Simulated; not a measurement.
A plane-wave DFT run (scalar-relativistic PAW potentials unless the input names others): input and command.

```yaml
crystal:
  lattice:
    - [-3.1414322132, 0.0, 0.0]
    - [-1.5707161066, -2.7205601009, 0.0]
    - [0.0, 0.0, 12.278819508]
  atoms:
    - { symbol: Mo, position: [0.3333333333, 0.3333333333, 0.256108079] }
    - { symbol: Mo, position: [0.6666666667, 0.6666666667, 0.7683242371] }
    - { symbol: S, position: [0.3333333333, 0.3333333333, 0.6413497874] }
    - { symbol: S, position: [0.6666666667, 0.6666666667, 0.1291336293] }
    - { symbol: S, position: [0.3333333333, 0.3333333333, 0.8952986868] }
    - { symbol: S, position: [0.6666666667, 0.6666666667, 0.3830825288] }
basis:
  ecutwfc: 420
kpoints:
  mp_grid: { grid: [10, 10, 2], kspacing: 0.3 }
hamiltonian:
  xc: pbesol
scf:
  occupations: { method: gaussian, width: 0.05 }
  max_iter: 60
output:
  forces: true
  eigenvalues: true
  stress: true
```

```bash
dft run input.yaml --threads 2 --pin off --max-ram 5120MiB --backend cpu --events-out ev --progress --plain --runs-dir out
```

**Question.** What is wrong with this input?

**Answer.** The program refuses it, because of a mesh typed together with a spacing (kpoints.mp_grid.kspacing: not typed → 0.3). Without that key it is accepted.

Abridged log:
```
Error: invalid value for `kpoints.mp_grid.kspacing`: mutually exclusive with `grid` — set one or the other
```